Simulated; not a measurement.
The calculation used DFT PBE, scalar-relativistic, plane waves, PAW. Settings: cutoff 420 eV, Γ-centred meshes spaced at most about 0.3 Å⁻¹, and about 0.25 Å⁻¹ or finer for metals (2π included), Gaussian smearing. No spin polarisation.

Temperature and zero-point effects are left out.

Question: Order these relaxed structures of RbBH₄ by energy, lowest first, with the energy over the lowest of them.
1.

```
Rb B H
1.0
     3.11676   -3.12446    0.00000
     3.11676    3.12446    0.00000
     0.00000    0.00000    4.28682
Rb B H
1 1 4
Direct
  0.00000 0.00000 0.00000
  0.50000 0.50000 0.50000
  0.72765 0.50020 0.66482
  0.27235 0.49980 0.66482
  0.49980 0.27235 0.33518
  0.50020 0.72765 0.33518
```

2.

```
Rb B H
1.0
     1.63916   -6.51902    0.00000
     1.63916    6.51902    0.00000
     0.00000    0.00000    5.62750
Rb B H
2 2 8
Direct
  0.62096 0.37904 0.25000
  0.37904 0.62096 0.75000
  0.90078 0.09922 0.25000
  0.09922 0.90078 0.75000
  0.84026 0.15974 0.41777
  0.15974 0.84026 0.91777
  0.15974 0.84026 0.58223
  0.84026 0.15974 0.08223
  0.00000 0.00000 0.00000
  0.00000 0.00000 0.50000
  0.41530 0.58471 0.25000
  0.58471 0.41530 0.75000
```

3.

```
Rb B H
1.0
    -3.81061    3.81061    3.28082
     3.81061   -3.81061    3.28082
     3.81061    3.81061   -3.28082
Rb B H
2 2 8
Direct
  0.75000 0.25000 0.50000
  0.00000 0.00000 0.00000
  0.25000 0.75000 0.50000
  0.50000 0.50000 0.00000
  0.26001 0.39320 0.86681
  0.14320 0.77638 0.63319
  0.52638 0.39320 0.13319
  0.14320 0.51001 0.36681
  0.48999 0.85680 0.63319
  0.60680 0.73999 0.13319
  0.22362 0.85680 0.36681
  0.60680 0.47362 0.86681
```

4.

```
Rb B H
1.0
    -2.05376    2.95528    3.40717
     2.05376   -2.95528    3.40717
     2.05376    2.95528   -3.40717
Rb B H
1 1 4
Direct
  0.50000 0.00000 0.50000
  0.00000 0.50000 0.50000
  0.20156 0.50000 0.70156
  0.79844 0.50000 0.29844
  0.00000 0.88008 0.88008
  0.00000 0.11993 0.11993
```

5.

```
Rb B H
1.0
     0.00000    3.51718    3.51718
     3.51718    0.00000    3.51718
     3.51718    3.51718    0.00000
Rb B H
1 1 4
Direct
  0.00000 0.00000 0.00000
  0.50000 0.50000 0.50000
  0.39896 0.80313 0.39896
  0.39896 0.39896 0.80313
  0.39896 0.39896 0.39896
  0.80313 0.39896 0.39896
```

Answer: 5 (0 meV/atom), 1 (49 meV/atom), 3 (81 meV/atom), 2 (611 meV/atom), 4 (716 meV/atom). Forms: cell 5 F-43m; cell 1 C222; cell 3 I4_1/amd; cell 2 Cmcm; cell 4 Immm. Counting H atoms around B and Rb (those within 1.25 times the shortest such distance or 1.15 times the sum of covalent radii; a plus sign parts nearer from farther groups): cell 5 has Rb 12, B 4; cell 1 has Rb 8, B 4; cell 3 has Rb 8, B 4; cell 2 has Rb 13, B 2; cell 4 has Rb 4+4, B 2. Origin: cell 1, reached from a measured cell (COD); cell 2, cell 3 and cell 4, invented; cell 5, reached from a Materials Project cell.

With hydrogen, zero-point motion can shift such differences by 10 meV/atom or more. Cells relaxed within their symmetry can be saddle points. Some candidate types were left out of the draw beforehand, so a known form may be missing.
